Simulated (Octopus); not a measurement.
Crystal: SnSeS.

```xyz
3
Lattice="3.7602 0.0000 0.0000 -1.8801 3.2564 0.0000 0.0000 0.0000 6.3640" Properties=species:S:1:pos:R:3 pbc="T T T"
Sn    0.0000    2.1710    0.0487
Se    0.0000    0.0000    4.8221
S     1.8801    1.0855    1.4933
```

The cell comes from a database or a generator and needn't be the stable form of this composition.

Base run:

| Quantity | Value |
| --- | --- |
| Program | Octopus 16.4 |
| Functional | PBE |
| Potentials or basis | pseudodojo_pbe (PseudoDojo 0.5, PBE) |
| Grid spacing | 0.121 × 0.121 × 0.122 Å |
| k mesh | 8 × 8 × 4 |
| Occupations | fermi-dirac, width 0.05 eV |
| Spin | no spin polarisation |

Its results: band gap on the k mesh 0.99 eV, indirect (least direct gap 1.39 eV); largest force 0.301 eV/Å.

The run is repeated on the same cell with these changes: functional from PBE to PBEsol; potentials or basis from pseudodojo_pbe (PseudoDojo 0.5, PBE) to pseudodojo_pbesol (PseudoDojo 0.4, PBEsol). What comes out?

Band gap on the k mesh 0.92 eV, indirect (least direct gap 1.30 eV); largest force 0.077 eV/Å.

Caveats: spin-orbit coupling is left out, which moves the levels of the heavy elements.

A k mesh can miss the band edges.

Wall time of the runs with 3 atoms in the input: PBE single point, 14 min on one thread of Arm Neoverse V1; PBEsol single point, 14 min on one thread of Intel Xeon Platinum 8259CL (Skylake/Cascade Lake). Launch command: `OMP_NUM_THREADS=1 octopus > out.log`. Each time covers all that its run computed. The hosts were shared, so the times are rough.
